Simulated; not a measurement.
Input file:

```yaml
crystal:
  lattice:
    - [3.0837948143, 0.0, 0.0]
    - [0.0, 3.0837948143, 0.0]
    - [0.0, 0.0, 4.08988684]
  atoms:
    - { symbol: Hg, position: [0.0, 0.0, 0.0] }
    - { symbol: Pd, position: [0.5, 0.5, 0.5] }
basis:
  ecutwfc: 500
kpoints:
  mp_grid: { grid: [14, 14, 12] }
hamiltonian:
  xc: r2scan
scf:
  occupations: { method: gaussian, width: 0.1 }
output:
  forces: true
  stress: true
  eigenvalues: true
  populations: true
```

Command:
```bash
dft run input.yaml --threads 1 --pin off --max-ram 1331MiB --backend cpu --events-out ev --progress --plain --runs-dir out
```

Theory: DFT r2SCAN, scalar-relativistic, plane waves, PAW.

From the run's log, abridged:

```
Pseudopotentials: kind: paw
Pseudopotential: Hg, paw, valence charge 20, recommended cutoff 500 eV (meta_gga)
Pseudopotential: Pd, paw, valence charge 18, recommended cutoff 500 eV (meta_gga)
Functional definition: r2SCAN
Crystal: 2 atoms, lattice volume = 38.894 Å³
Basis set: ecut = 500 eV, 1007 PW (Γ), exchange–correlation on 96×96×120 points (64 copies of the dense FFT grid, shifted against one another)
Bands: 23, of which v1, the nominal top of the filled ones, is band 19 counted from 1 (18 counted from 0)
Symmetry: 16 space group operations
Space group: P4/mmm (ITA 123), of the structure as read, at distance tolerance 3.4e-5 Å
k-points: 252 of 2352
Initial density: superposition of atomic densities (neutral atoms: chi_scale 0, normalization atom), corrected by the library's trained network
Initial wavefunctions: pseudopotential atomic-orbital guess
Functional: x = r2scan, c = r2scan; τ floored in thin density (d = 2e-4 eV/Å³)
SCF iter   1: F=—  HF=-20813.869232 eV  |F-HF|=—  |Δ(HF+E_count)|=         —  Δρ=1.47e-2  dr2=7.81e-2  dr2_τ=1.61e-2  ethr=1.77e-3  ⟨swp⟩=5.2  Hψ=23351  notcnv=0
SCF iter   2: F=—  HF=-20813.867807 eV  |F-HF|=—  |Δ(HF+E_count)|=   1.43e-3  Δρ=6.60e-3  dr2=8.46e-3  dr2_τ=1.93e-3  ethr=2.06e-4  ⟨swp⟩=1.4  Hψ=7958  notcnv=0  defer=1
SCF iter   3: F=—  HF=-20813.868140 eV  |F-HF|=—  |Δ(HF+E_count)|=   3.33e-4  Δρ=3.16e-3  dr2=3.27e-3  dr2_τ=2.61e-4  ethr=2.23e-5  ⟨swp⟩=2.7  Hψ=10542  notcnv=0  defer=1
SCF iter   4: F=—  HF=-20813.867897 eV  |F-HF|=—  |Δ(HF+E_count)|=   2.43e-4  Δρ=8.13e-4  dr2=2.66e-4  dr2_τ=7.26e-6  ethr=8.61e-6  ⟨swp⟩=2.3  Hψ=8567  notcnv=0  defer=1
SCF iter   5: F=—  HF=-20813.868006 eV  |F-HF|=—  |Δ(HF+E_count)|=   1.09e-4  Δρ=2.64e-4  dr2=1.98e-5  dr2_τ=1.38e-6  ethr=7.00e-7  ⟨swp⟩=2.0  Hψ=7204  notcnv=0  defer=1
SCF iter   6: F=—  HF=-20813.868035 eV  |F-HF|=—  |Δ(HF+E_count)|=   2.98e-5  Δρ=5.38e-5  dr2=1.18e-6  dr2_τ=4.32e-8  ethr=5.22e-8  ⟨swp⟩=2.0  Hψ=8357  notcnv=0  defer=1
SCF iter   7: F=-20813.868037 eV  HF=-20813.868037 eV  |F-HF|=1.28e-7  |Δ(HF+E_count)|=   1.11e-6  Δρ=1.61e-5  dr2=9.81e-8  dr2_τ=4.19e-9  ethr=2.63e-10  ⟨swp⟩=3.5  Hψ=24225  notcnv=0
the search or the solves at the SCF's close seem to have found levels that the self-consistency loop had missed (the run counts 1). By its estimate they hold under 1e-12 electrons; where the run keeps them, the occupations were computed again with them
SCF 1 converged in 7 iterations: F = -20813.868037 eV  dr2 = 9.81e-8
SCF converged after 7 iterations
Free energy (F): -20813.868037 eV
Harris-Foulkes:  -20813.868037 eV  (|F-HF|=1.28e-7)
Internal energy: -20813.865226 eV  (E = F + TS)
E sigma→0 (E₀):  -20813.866631 eV
Entropy (-TS):   -0.002811 eV (-1.405 meV/atom)
Fermi energy:    16.315027 eV
--- Per-component energies (eV) ---
  E_band       = -587.751094
  E_kinetic    = 1117.687648
  E_local      = -4337.013514  (includes V_loc(G=0)·N_el)
  E_nonlocal   = 293.053799
  E_hartree    = 1815.235781
  E_xc         = -367.203705
  E_vxc        = -519.965573  (∫ρ·V_xc dr)
  E_paw        = -13744.108447  (= ΣΔE_a)
  E_vpaw       = -808.808093  (= ΣTr[D̂ρ^β])
  E_aug_tail   = 0.000494  (compensation charges beyond the density's cutoff)
  E_vtau       = 36.826207  (kinetic-family band-sum trace: ∫τ·v_τ [+ j·A + Jᵃ·Aᵃ] dr)
  E_ewald      = -5590.916267
  E_core_change = -0.601014  (= ΣΔE_core)
  E_smearing   = -0.002811  (= −TS)
--- Forces (eV/Å), atoms counted from 1 ---
  atom   1  Hg     0.00000000     0.00000000     0.00000000
  atom   2  Pd     0.00000000     0.00000000     0.00000000
--- Stress (GPa, compression-positive) ---
       -8.939279       0.000000       0.000000
        0.000000      -8.939279       0.000000
        0.000000       0.000000     -11.926253
  P = ⅓ Tr σ = -9.9349 GPa (-99.349 kbar)
--- Band table (eV; the first three rows and the last of 252) ---
  k-point 0: bands = ["-101.0268", "-69.7516", "-48.8497", "-48.8497", "-48.8317", "-34.7216", "-34.6301", "-34.6301", "7.4843", "7.9615", "8.4887", "9.3849", "9.3849", "9.7760", "13.3222", "13.7552", "14.9813", "14.9813", "15.2236", "18.2809", "22.6685", "25.3001", "25.3001"]
  k-point 1: bands = ["-101.0268", "-69.7516", "-48.8497", "-48.8497", "-48.8317", "-34.7218", "-34.6301", "-34.6301", "7.5312", "7.9673", "8.5357", "9.3900", "9.3900", "9.7780", "13.3086", "13.7224", "14.9457", "14.9457", "15.2191", "17.7246", "23.3688", "25.4423", "25.4423"]
  k-point 2: bands = ["-101.0268", "-69.7516", "-48.8497", "-48.8497", "-48.8318", "-34.7222", "-34.6301", "-34.6301", "7.6552", "7.9834", "8.6878", "9.4043", "9.4043", "9.7834", "13.2715", "13.6094", "14.8502", "14.8502", "15.2070", "16.6245", "24.9187", "25.8554", "25.8554"]
  k-point 251: bands = ["-101.0250", "-69.7439", "-48.8826", "-48.8826", "-48.8266", "-34.7123", "-34.6880", "-34.6880", "8.2148", "8.6912", "8.6912", "9.6972", "10.3733", "12.7193", "13.0327", "13.0327", "14.7813", "15.8028", "17.7901", "21.3112", "21.3112", "22.7209", "22.7209"]
--- Löwdin populations: 2 sites ---
  site symbol q [e]
     0     Hg     19.5761
     1     Pd     17.6403
  spilling = 0.020620 (of n_electrons = 38.000000)
```

Self-consistency was reached.

Spin–orbit coupling is left out, which can shift energies with elements as heavy as these.

Timing: the r2SCAN single point behind this (2 atoms in its input) needed 32 s (wall time) on one thread (processor not recorded). The program was a development build.
